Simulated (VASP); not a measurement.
# CdTe (P3_121) in VASP: settings compared, part 2 of 2

VASP 6.6.1. The steps go on from the part before.

## (3) Single point, LDA

File run.py:

```python
from ase.calculators.vasp import Vasp
from ase.dft.bandgap import bandgap
from ase.io import read

atoms = read('CdTe.cif', primitive_cell=True, subtrans_included=False)
calc = Vasp(
    directory='calc',
    xc='lda',
    pp='LDA',
    setups={'base': 'minimal', 'Te': '_GW', 'Cd': '_GW'},
    prec='Accurate',
    encut=550,
    ediff=1e-06,
    ismear=0,
    sigma=0.05,
    lreal=False,
    lasph=True,
    nelm=60,
    algo='Fast',
    isif=2,
    lwave=False,
    lcharg=True,
    lelf=True,
    lvhar=True,
    kpts=[7, 7, 3],
    gamma=True,
    nbands=36,
)
atoms.calc = calc

print('energy (eV):', atoms.get_potential_energy())
print('free energy (eV):', atoms.get_potential_energy(force_consistent=True))
print('forces (eV/A):')
print(atoms.get_forces())
print('stress (eV/A^3, Voigt):', atoms.get_stress())
print('Fermi level (eV):', calc.get_fermi_level())
gap, top, bottom = bandgap(calc)
print('band gap (eV):', gap, 'from (spin, k, band)', top, 'to', bottom)
```

File CdTe.cif:

```cif
data_CdTe
_cell_length_a 4.62402630
_cell_length_b 4.62402630
_cell_length_c 10.50007221
_cell_angle_alpha 90.00000000
_cell_angle_beta 90.00000000
_cell_angle_gamma 120.00000000
_space_group_name_H-M_alt 'P3_121'
_space_group_name_Hall 'P 31 2"'
_space_group_IT_number 152
loop_
_space_group_symop_operation_xyz
'x,y,z'
'-y,x-y,z+1/3'
'-x+y,-x,z+2/3'
'y,x,-z'
'x-y,-y,-z+2/3'
'-x,-x+y,-z+1/3'
loop_
_atom_site_label
_atom_site_type_symbol
_atom_site_symmetry_multiplicity
_atom_site_Wyckoff_symbol
_atom_site_fract_x
_atom_site_fract_y
_atom_site_fract_z
_atom_site_occupancy
Te1 Te 3 b 0.4973574600 0.4973574600 0.5000000000 1
Cd1 Cd 3 a 0.4938834100 0.4938834100 0.0000000000 1
```

Potentials or basis: VASP PAW LDA potentials, release 64 (Te_GW, Cd_GW).

Started as:

```
$ python run.py
```

The program printed:

```text
energy (eV): -17.49895267
free energy (eV): -17.49934847
forces (eV/A):
[[ 0.00701456  0.01214957  0.        ]
 [-0.01402911  0.          0.        ]
 [ 0.00701456 -0.01214957 -0.        ]
 [ 0.00310962  0.00538602  0.        ]
 [-0.00621924  0.         -0.        ]
 [ 0.00310962 -0.00538602  0.        ]]
stress (eV/A^3, Voigt): [ 0.02510031  0.02510031  0.02876635 -0.         -0.          0.        ]
Fermi level (eV): 3.60843079
band gap (eV): 0.0 from (spin, k, band) (None, None, None) to (None, None, None)
```

OUTCAR:

```text
ENCUT = 550.000000
   EDIFF = 1.00e-06
   PREC = Accurate
   ISIF = 2
   ISMEAR = 0
   NELM = 60
   LASPH = .TRUE.
   LREAL = .FALSE.

 ion  position               nearest neighbor table
   1  0.497  0.497  0.500-   6 2.89   5 2.89   5 2.91   6 2.91
   2  0.503  0.000  0.833-   4 2.89   6 2.89   4 2.91   6 2.91
   3  0.000  0.503  0.167-   4 2.89   5 2.89   4 2.91   5 2.91
   4  0.494  0.494  0.000-   2 2.89   3 2.89   3 2.91   2 2.91
   5  0.506  0.000  0.333-   1 2.89   3 2.89   1 2.91   3 2.91
   6  0.000  0.506  0.667-   1 2.89   2 2.89   1 2.91   2 2.91

  LATTYP: Found a hexagonal cell.
 ALAT       =     4.6240263000
 C/A-ratio  =     2.2707639466

  Lattice vectors:

 A1 = (   4.6240263000,   0.0000000000,   0.0000000000)
 A2 = (  -2.3120131500,   4.0045242436,   0.0000000000)
 A3 = (   0.0000000000,   0.0000000000,  10.5000722100)

Analysis of symmetry for initial positions (statically):
=====================================================================
 Subroutine PRICEL returns:
 Original cell was already a primitive cell.

 Routine SETGRP: Setting up the symmetry group for a
 hexagonal supercell.

 Subroutine GETGRP returns: Found  6 space group operations
 (whereof  2 operations were pure point group operations)
 out of a pool of 24 trial point group operations.

The static configuration has the point symmetry C_2 .
 The point group associated with its full space group is D_3 .

Analysis of symmetry for dynamics (positions and initial velocities):
=====================================================================
 Subroutine PRICEL returns:
 Original cell was already a primitive cell.

 Routine SETGRP: Setting up the symmetry group for a
 hexagonal supercell.

 Subroutine GETGRP returns: Found  6 space group operations
 (whereof  2 operations were pure point group operations)
 out of a pool of 24 trial point group operations.

The dynamic configuration has the point symmetry C_2 .
 The point group associated with its full space group is D_3 .

 Subroutine INISYM returns: Found  6 space group operations
 (whereof  2 operations are pure point group operations),
 and found     1 'primitive' translations
[... 95 lines left out ...]
   LASPH  =      T    aspherical Exc in radial PAW
   ENCUT  =  550.0 eV  40.42 Ry    6.36 a.u.   8.84  8.84 20.08*2*pi/ulx,y,z
   NELM   =     60;   NELMIN=  2; NELMDL= -5     # of ELM steps
   EDIFF  = 0.1E-05   stopping-criterion for ELM
   LREAL  =      F    real-space projection
   EDIFFG = 0.1E-04   stopping-criterion for IOM
   NSW    =      0    number of steps for IOM
   IBRION =     -1    ionic relax: 0-MD 1-quasi-New 2-CG
   NFREE  =      0    steps in history (QN), initial steepest desc. (CG)
   ISIF   =      2    stress and relaxation
   ISYM   =      2    0-nonsym 1-usesym 2-fastsym
   POTIM  = 0.5000    time-step for ionic-motion
   TEBEG  =    0.0;   TEEND  =   0.0 temperature during run
   PSTRESS=    0.0 pullay stress
   NELECT =      54.0000    total number of electrons
   NUPDOWN=      -1.0000    fix difference up-down
   EMIN   =  10.00;   EMAX   =-10.00  energy-range for DOS
   EFERMI =   0.00;   METHOD = LEGACY
   ISMEAR =     0;   SIGMA  =   0.05  broadening in eV -4-tet -1-fermi 0-gaus
   EFERMI_NEDOS =   21; number of points for ismear=-14 and -15
   IALGO  =     68    algorithm
   IMIX   =      4    mixing-type and parameters
     AMIX     =   0.40;   BMIX     =  1.00
     AMIX_MAG =   1.60;   BMIX_MAG =  1.00
  volume/ion in A,a.u.               =      32.41       218.68
  Fermi-wavevector in a.u.,A,eV,Ry     =   1.068116  2.018446 15.522491  1.140871
  Thomas-Fermi vector in A             =   2.203754
   LORBIT       =      0    0 simple, 1 ext, 2 COOP (PROOUT), +10 PAW based schemes
   GGA     = CA    functional components
   LHFCALC =     F    Hartree Fock is set to
   AEXX    =    0.0000 exact exchange contribution
   IVDW    =     0    specifies the selected vdW correction
   LEPSILON=     F    determine dielectric tensor
   LRPA    =     F    only Hartree local field effects (RPA)
 non-spin polarized calculation
 RMM-DIIS sequential band-by-band and
 Gauss-broadening in eV      SIGMA  =   0.05
  energy-cutoff  :      550.00
  volume of cell :      194.43
 maximum number of plane-waves:      5712
 NGX is ok and might be reduce to    36
   NGX = 17   NGY = 17   NGZ = 41

 number of electron      54.0000000 magnetization

 Free energy of the ion-electron system (eV)
  ---------------------------------------------------
  ext. energy  EPLUGINS =         0.00000000
  ---------------------------------------------------
  free energy    TOTEN  =       -17.49934847 eV

  energy without entropy =      -17.49855687  energy(sigma->0) =      -17.49895267

 E-fermi :   3.6084     XC(G=0):  -9.3265

 val. band max:        3.5862734782   @ k =   0.0000   0.0000   0.0000
 cond. band min:       4.7131001393   @ k =   0.1429   0.0000   0.0000
 fundamental gap:      1.1268266611
 Fermi energy:         3.6084307918

 k-point     1 :       0.0000    0.0000    0.0000
  band No.  band energies     occupation
      1      -7.6902      2.00000
      2      -7.0984      2.00000
      3      -7.0984      2.00000
      4      -4.7745      2.00000
      5      -4.7745      2.00000
      6      -4.6296      2.00000
[... 769 lines left out ...]
     35       9.5582      0.00000
     36       9.8579      0.00000

------------------------ aborting loop because EDIFF is reached ----------------------------------------

  FORCE on cell =-STRESS in cart. coord.  units (eV):
  Direction    XX          YY          ZZ          XY          YZ          ZX
  --------------------------------------------------------------------------------------
  -------------------------------------------------------------------------------------
  Total       -4.8802539     -4.8802539     -5.5930429     -0.0000000     -0.0000000      0.0000000
  in kB      -40.2151316    -40.2151316    -46.0887811     -0.0000000     -0.0000000      0.0000000
  external PRESSURE =     -42.1730148 kB  Pullay stress =       0.0000000 kB

 VOLUME and BASIS-vectors are now :
 -----------------------------------------------------------------------------
  energy-cutoff  :      550.00
  volume of cell :      194.43
      direct lattice vectors                 reciprocal lattice vectors
     4.624026300  0.000000000  0.000000000     0.216261746  0.124858777  0.000000000
    -2.312013150  4.004524244  0.000000000     0.000000000  0.249717554  0.000000000
     0.000000000  0.000000000 10.500072210     0.000000000  0.000000000  0.095237440

 POSITION                                       TOTAL-FORCE (eV/Angst)
 -----------------------------------------------------------------------------------
      1.14990      1.99168      5.25004         0.007015      0.012150      0.000000
      2.32423      0.00000      8.75006        -0.014029      0.000000      0.000000
     -1.16212      2.01284      1.75001         0.007015     -0.012150     -0.000000
      1.14186      1.97777      0.00000         0.003110      0.005386      0.000000
      2.34030      0.00000      3.50002        -0.006219      0.000000     -0.000000
     -1.17015      2.02676      7.00005         0.003110     -0.005386      0.000000
 -----------------------------------------------------------------------------------
    total drift:                               -0.000003     -0.000005     -0.000000

  FREE ENERGIE OF THE ION-ELECTRON SYSTEM (eV)
  ---------------------------------------------------
  free  energy   TOTEN  =       -17.4993484746 eV

  energy  without entropy=      -17.4985568684  energy(sigma->0) =      -17.49895267
```

INCAR:

```text
ENCUT = 550.000000
SIGMA = 0.050000
EDIFF = 1.00e-06
ALGO = Fast
PREC = Accurate
ISIF = 2
ISMEAR = 0
NBANDS = 36
NELM = 60
LASPH = .TRUE.
LCHARG = .TRUE.
LELF = .TRUE.
LVHAR = .TRUE.
LWAVE = .FALSE.
LREAL = .FALSE.
```

It took 3.6 min on 1 thread of Intel Xeon Platinum 8375C at 2.90GHz (Ice Lake), shared host; peak memory 0.33 GiB.

Results:

```yaml
Free_energy: -17.4993 eV
Pressure: -4.2 GPa
Largest_force: 0.014 eV/Å
Band_gap_on_the_k_mesh: none (metal or under the smearing width)
```

Forces in eV/Å, atoms in the order of the input:
```
Te   0.007  0.012  0.000
Te  -0.014  0.000  0.000
Te   0.007 -0.012  0.000
Cd   0.003  0.005  0.000
Cd  -0.006  0.000  0.000
Cd   0.003 -0.005  0.000
```

Stress tensor (GPa, compression positive):
```
-4.02  0.00  0.00
 0.00 -4.02  0.00
 0.00  0.00 -4.61
```

Spin-orbit coupling is left out, which matters for the levels of Te.

## (4) Single point, PBEsol+D3

File run.py:

```python
from ase.calculators.vasp import Vasp
from ase.dft.bandgap import bandgap
from ase.spacegroup import crystal

atoms = crystal(
    ['Te', 'Cd'],
    basis=[[0.49735746, 0.49735746, 0.5], [0.49388341, 0.49388341, 0.0]],
    spacegroup=152,
    setting=1,
    cellpar=[4.6240263, 4.6240263, 10.50007221, 90.0, 90.0, 120.0],
    primitive_cell=True,
)
calc = Vasp(
    directory='calc',
    xc='pbesol',
    pp='PBE',
    setups='recommended',
    pp_version='54',
    prec='Low',
    encut=520,
    ediff=1e-06,
    ismear=-1,
    sigma=0.05,
    lreal=False,
    lasph=True,
    nelm=100,
    algo='Fast',
    isif=2,
    lwave=False,
    lcharg=False,
    ivdw=11,
    isym=0,
    nelmin=4,
    kpts=[7, 7, 3],
    gamma=True,
)
atoms.calc = calc

print('energy (eV):', atoms.get_potential_energy())
print('free energy (eV):', atoms.get_potential_energy(force_consistent=True))
print('forces (eV/A):')
print(atoms.get_forces())
print('stress (eV/A^3, Voigt):', atoms.get_stress())
print('Fermi level (eV):', calc.get_fermi_level())
gap, top, bottom = bandgap(calc)
print('band gap (eV):', gap, 'from (spin, k, band)', top, 'to', bottom)
```

Potentials or basis: VASP PAW PBE potentials, release 54 (Te, Cd).

Started as:

```
$ python run.py
```

The program printed:

```text
energy (eV): -17.318327919999998
free energy (eV): -17.31947373
forces (eV/A):
[[ 3.08880e-03  5.43280e-03 -3.11000e-06]
 [-6.25089e-03 -9.70000e-07 -3.38500e-05]
 [ 3.12659e-03 -5.49410e-03  3.44800e-05]
 [ 3.33613e-03  5.77278e-03  1.75200e-05]
 [-6.46166e-03 -8.09200e-05 -6.64400e-05]
 [ 3.16104e-03 -5.62959e-03  5.14000e-05]]
stress (eV/A^3, Voigt): [ 2.47976376e-02  2.48121731e-02  2.48203039e-02  4.66303147e-08
 -1.06723565e-07  1.25836002e-05]
Fermi level (eV): 2.73995994
band gap (eV): 0.0 from (spin, k, band) (None, None, None) to (None, None, None)
```

OUTCAR:

```text
ENCUT = 520.000000
   EDIFF = 1.00e-06
   GGA = PS
   PREC = Low
   ISIF = 2
   ISMEAR = -1
   ISYM = 0
   NELM = 100
   NELMIN = 4
   IVDW = 11
   LASPH = .TRUE.
   LREAL = .FALSE.
 IVDW          = 11

 ion  position               nearest neighbor table
   1  0.497  0.497  0.500-   6 2.89   5 2.89   5 2.91   6 2.91
   2  0.503  0.000  0.833-   4 2.89   6 2.89   4 2.91   6 2.91
   3  0.000  0.503  0.167-   4 2.89   5 2.89   4 2.91   5 2.91
   4  0.494  0.494  0.000-   2 2.89   3 2.89   3 2.91   2 2.91
   5  0.506  0.000  0.333-   1 2.89   3 2.89   1 2.91   3 2.91
   6  0.000  0.506  0.667-   1 2.89   2 2.89   1 2.91   2 2.91

IMPORTANT INFORMATION: All symmetrisations will be switched off!
NOSYMM: (Re-)initialisation of all symmetry stuff for point group C_1.

----------------------------------------------------------------------------------------

                                     Primitive cell

  volume of cell :     194.4301

  direct lattice vectors                    reciprocal lattice vectors
     4.624026300  0.000000000  0.000000000     0.216261746  0.124858777  0.000000000
[... 148 lines left out ...]
 Fermi energy:         2.7399599449

 k-point     1 :       0.0000    0.0000    0.0000
  band No.  band energies     occupation
      1      -8.6121      2.00000
      2      -8.0163      2.00000
      3      -8.0163      2.00000
      4      -5.6883      2.00000
      5      -5.6883      2.00000
      6      -5.5473      2.00000
[... 829 lines left out ...]
     31       6.9479      0.00000
     32       6.9776      0.00000

 [... further k-points ...]

------------------------ aborting loop because EDIFF is reached ----------------------------------------

 Edisp (eV)   -1.43770

 E8    (eV) :    -0.9693

  FORCE on cell =-STRESS in cart. coord.  units (eV):
  Direction    XX          YY          ZZ          XY          YZ          ZX
  --------------------------------------------------------------------------------------
  -------------------------------------------------------------------------------------
  Total      -4.82141    -4.82423    -4.82581    -0.00245    -0.00001     0.00002
  in kB     -39.73020   -39.75348   -39.76651    -0.02016    -0.00007     0.00017
  external pressure =      -39.75 kB  Pullay stress =        0.00 kB

 VOLUME and BASIS-vectors are now :
 -----------------------------------------------------------------------------
  energy-cutoff  :      520.00
  volume of cell :      194.43
      direct lattice vectors                 reciprocal lattice vectors
     4.624026300  0.000000000  0.000000000     0.216261746  0.124858777  0.000000000
    -2.312013150  4.004524244  0.000000000     0.000000000  0.249717554  0.000000000
     0.000000000  0.000000000 10.500072210     0.000000000  0.000000000  0.095237440

 POSITION                                       TOTAL-FORCE (eV/Angst)
 -----------------------------------------------------------------------------------
      1.14990      1.99168      5.25004         0.003089      0.005433     -0.000003
      2.32423      0.00000      8.75006        -0.006251     -0.000001     -0.000034
     -1.16212      2.01284      1.75001         0.003127     -0.005494      0.000034
      1.14186      1.97777      0.00000         0.003336      0.005773      0.000018
      2.34030      0.00000      3.50002        -0.006462     -0.000081     -0.000066
     -1.17015      2.02676      7.00005         0.003161     -0.005630      0.000051
 -----------------------------------------------------------------------------------
    total drift:                                0.000071      0.000123     -0.000007

  FREE ENERGIE OF THE ION-ELECTRON SYSTEM (eV)
  ---------------------------------------------------
  free  energy   TOTEN  =       -17.3194737258 eV

  energy  without entropy=      -17.3171820909  energy(sigma->0) =      -17.31832791
```

INCAR:

```text
ENCUT = 520.000000
SIGMA = 0.050000
EDIFF = 1.00e-06
ALGO = Fast
GGA = PS
PREC = Low
ISIF = 2
ISMEAR = -1
ISYM = 0
NELM = 100
NELMIN = 4
IVDW = 11
LASPH = .TRUE.
LCHARG = .FALSE.
LWAVE = .FALSE.
LREAL = .FALSE.
```

It took 4.3 min on 1 thread of Intel Xeon Platinum 8375C at 2.90GHz (Ice Lake), shared host; peak memory 0.42 GiB.

The run converged, but some of its settings lie outside the range that counts as converged (typed here: PREC = Low; ISYM = 0; NELMIN = 4), so its numbers aren't taken as properties of the crystal.

Results:

```yaml
Free_energy: -17.3195 eV
Pressure: -4.0 GPa
Largest_force: 0.007 eV/Å
Band_gap_on_the_k_mesh: none (metal or under the smearing width)
Dispersion_energy_per_atom: -0.240 eV
```

Caveat: the PAW data sets were made with another functional, which shifts forces and pressure a little; pairwise dispersion overbinds metals, which lowers pressure and volume.
